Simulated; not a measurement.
Crystal: LaNiC2.

```xyz
4
Lattice="3.9968 0.0000 0.0000 0.0000 2.2694 3.0597 0.0000 -2.2694 3.0597" Properties=species:S:1:pos:R:3 pbc="T T T"
La    0.0000    0.0000    0.0033
Ni    1.9984    0.0000    3.7425
C     1.9984   -0.6792    1.8447
C     1.9984    0.6792    1.8447
```

The cell is a database's computed one.

A run of the program on this cell left the log below. Logs are shortened: lines on timing, memory, paths and dates and some standing lists are left out, and cuts for length are marked.

```text
Warning: RAYON_NUM_THREADS=2 ignored (pool sized by the plan → 2); use --threads N
Engine: dft, x86_64-unknown-linux-gnu
Pseudopotentials: kind: paw
Pseudopotential: La, paw, valence charge 11, recommended cutoff 420 eV (normal), La.paw
Pseudopotential: Ni, paw, valence charge 18, recommended cutoff 420 eV (normal), Ni.paw
Pseudopotential: C, paw, valence charge 4, recommended cutoff 420 eV (normal), C.paw
Functional definition: PBE
  parameter kappa = 0.804
  parameter beta = 0.06672455060314922
  exchange = pbe_x(kappa = kappa, mu = beta*pi^2/3)
  correlation = pbe_c(beta = beta)
Crystal: 4 atoms, lattice volume = 55.506 Å³
Basis set: ecut = 420 eV, 1109 PW (Γ), exchange–correlation on 54×54×54 points (8 copies of the dense FFT grid, shifted against one another)
Bands: 23, of which v1, the nominal top of the filled ones, is band 19 counted from 1 (18 counted from 0)
Symmetry: 4 space group operations
Space group: Amm2 (ITA 38), of the structure as read, at distance tolerance 3.8e-5 Å
Magnetic group: BNS 38.187 (UNI 285), of the structure as read, at distance tolerance 3.8e-5 Å
k-points: 64 of 343 (time reversal used)
Non-local potential: La, projectors of the file, l = 0: 3, l = 1: 2, l = 2: 2, l = 3: 3
Non-local potential: Ni, projectors of the file, l = 0: 3, l = 1: 2, l = 2: 3, l = 3: 1
Non-local potential: C, projectors of the file, l = 0: 2, l = 1: 2, l = 2: 1
PAW form: soft (Blöchl's): semilocal exchange-correlation on the pseudo side does not see the compensation charge
PAW one-centre angular grid: La, 590 points (default); XC on 64 Gauss nodes
PAW one-centre angular grid: Ni, 590 points (default); XC on 64 Gauss nodes
PAW one-centre angular grid: C, 110 points (default); XC on 64 Gauss nodes
Initial density: superposition of atomic densities (chi_scale 0.1, normalization cell, long waves kept (reshape's long-wave potential 0.00 eV rms))
Starting moments: Σ|m| = 1 μB on 1 of 4 sites
Initial wavefunctions: pseudopotential atomic-orbital guess
Functional: x = pbe(κ = 0.804, μ = 0.2195149727645171), c = pbe(β = 0.06672455060314922)
SCF iter   1: F=—  HF=-12594.588412 eV  |F-HF|=—  |Δ(HF+E_count)|=         —  Δρ=9.85e-2 (↑9.85e-2 ↓7.13e-2)  dr2=1.29e1  dr2_m=1.39e-1  M=0.660 μB ∫|m|=0.864 μB  β_m=0.30  ethr=3.10e-3  ⟨swp⟩=4.2  Hψ=10991  notcnv=0
Mixer restart at iter 1: flushing history
preconditioner: auto → Kerker (q_TF=auto, 2.550 Å⁻¹)  [metal: Δε(μ)=0.016 eV  Ē_g=8.893 eV  σ=0.050 eV  W_gap=0.08  n_scr=16 (ndim 8)  ℏωp=25.9 eV  f_vac=0.000  D(μ)=1.99/eV (n_scr^D=16)]
[... 118 lines left out ...]
basis re-selected at this cell: Δ(F+E_penalty+E_count) = -6.464e-4 eV, ΔP = +0.013 GPa vs the last step (what re-selecting the basis moved, of the pressure what is left beyond the Pulay correction that the steps carried, after the strain that the cell walked since its last selection, with what the two solves' SCF thresholds leave and, on support functions, any second-order correction that the steps lacked; it is no measure of the basis error at this ecutwfc). This SCF's stress stands 3.38e-2 GPa from its target on what of the cell is left free (relax.cell.stress_tol is 5.00e-2 GPa) and its largest allowed force component is 5.16e-3 eV/Å (relax.f_tol is 1.00e-2 eV/Å): within both
SCF converged after 9 iterations
Magnetization: 0.0000 μB (18.5000 up, 18.5000 down)
Absolute magnetization: 0.0000 μB (∫|ρ↑−ρ↓|, with the PAW one-centre terms)
Spin contamination: 0.0000 ħ² per cell (⟨S²⟩ above its minimum at these occupations)
Per-site moments (μB) at R_I (Å): [(4.4336398997963844e-8, 1.1573114440105279), (2.960895990212132e-9, 0.8163138248734687), (2.9745138013435707e-9, 0.5619775187012425), (2.974513880971001e-9, 0.5619775187012425)]
Free energy (F): -12592.729209 eV
Harris-Foulkes:  -12592.729209 eV  (|F-HF|=5.46e-12)
Internal energy: -12592.711373 eV  (E = F + TS)
E sigma→0 (E₀):  -12592.720291 eV
Entropy (-TS):   -0.017837 eV (-4.459 meV/atom)
Fermi energy:    13.654072 eV
--- Per-component energies (eV) ---
  E_band       = -351.281998
  E_kinetic    = 651.853710
  E_local      = -5287.701306  (includes V_loc(G=0)·N_el)
  E_nonlocal   = 783.318351
  E_hartree    = 2238.608436
  E_xc         = -321.041538
  E_vxc        = -377.080912  (∫ρ·V_xc dr)
  E_paw        = -7242.665147  (= ΣΔE_a)
  E_vpaw       = -598.889449  (= ΣTr[D̂ρ^β])
  E_aug_tail   = 0.000502  (compensation charges beyond the density's cutoff)
  E_ewald      = -3415.084381
  E_smearing   = -0.017837  (= −TS)
  E_closure    = -0.000000  (closes the sum)
  Σ components = -12592.729209   (vs F -12592.729209, Δ=0.00e0)
--- Forces (eV/Å), atoms counted from 1 ---
  atom   1  La     0.00000000     0.00000000    -0.00428906
  atom   2  Ni     0.00000000     0.00000000     0.00395893
  atom   3  C      0.00000000    -0.00515601     0.00016515
  atom   4  C      0.00000000     0.00515601     0.00016515
  max |Σ_I F_I| component: 1.77e-7 eV/Å
--- Stress (GPa, compression-positive) ---
       -0.030004       0.000000       0.000000
        0.000000       0.015727       0.000000
        0.000000       0.000000       0.033834
  P = ⅓ Tr σ = 0.0065 GPa (0.065 kbar)
--- Relaxed structure (6 steps of the walk, 5 accepted, 1 SCFs on fresh bases) ---
  F+E_penalty+E_count = -12592.72920931 eV   max|allowed force component| = 5.156e-3 eV/Å   (the final SCF, on the basis selected at the relaxed cell)
  cell:  # Å, volume = 56.0229 Å³
    - [3.9978184717170495, 0.0, 0.0]
    - [0.0, 2.2844987469737834, 3.067055417865181]
    - [0.0, -2.2844987469737834, 3.067055417865181]
  atoms:
    - { symbol: La, position: [0.0, 0.00018736878965203418, 0.00018736878965203418] }
    - { symbol: Ni, position: [0.5, 0.6121996413110088, 0.6121996413110088] }
    - { symbol: C, position: [0.5, 0.15221751940216294, 0.45039447049717624] }
    - { symbol: C, position: [0.5, 0.45039447049717624, 0.15221751940216294] }
```

Problem. Write the input and the command behind it.

Solution. Relaxation of cell and atoms with PBE, collinear spin, ferromagnetic start. The files as run (others can give the same):

input.yaml
```yaml
crystal:
  lattice:
    - [3.99680262, 0.0, 0.0]
    - [0.0, 2.26940313, 3.0597332]
    - [0.0, -2.26940313, 3.0597332]
  atoms:
    - { symbol: La, position: [0.0, 0.00053969, 0.00053969] }
    - { symbol: Ni, position: [0.5, 0.61157844, 0.61157844], spin: 1.0 }
    - { symbol: C, position: [0.5, 0.15180245, 0.45107842] }
    - { symbol: C, position: [0.5, 0.45107842, 0.15180245] }
hamiltonian:
  xc: pbe
  pseudopotentials: { kind: paw }
magnetization:
  spin_polarized: true
kpoints:
  mp_grid: { grid: [7, 7, 7] }
scf:
  occupations: { method: fermi_dirac, width: 0.05 }
output:
  forces: true
  stress: true
relax:
  f_tol: 0.01
  max_steps: 40
  cell: { stress_tol: 0.05 }
```

Potentials or basis: built-in PAW.
The run is started by
```bash
$ dft run input.yaml --threads 2 --pin off --max-ram 5632MiB --backend cpu --events-out ev --progress --plain --runs-dir out
```

Caveat: the plane-wave basis is chosen anew once the cell has moved, so the energies of steps on either side of that aren't comparable; the starting moments weren't kept.

Time and hardware: the PBE cell relaxation behind this (4 atoms in its input) took 81 s (wall time) on 2 threads of Intel Xeon Platinum 8488C (Sapphire Rapids), with a peak memory of 0.53 GiB. The host was shared, so the time is rough. The program was a development build.
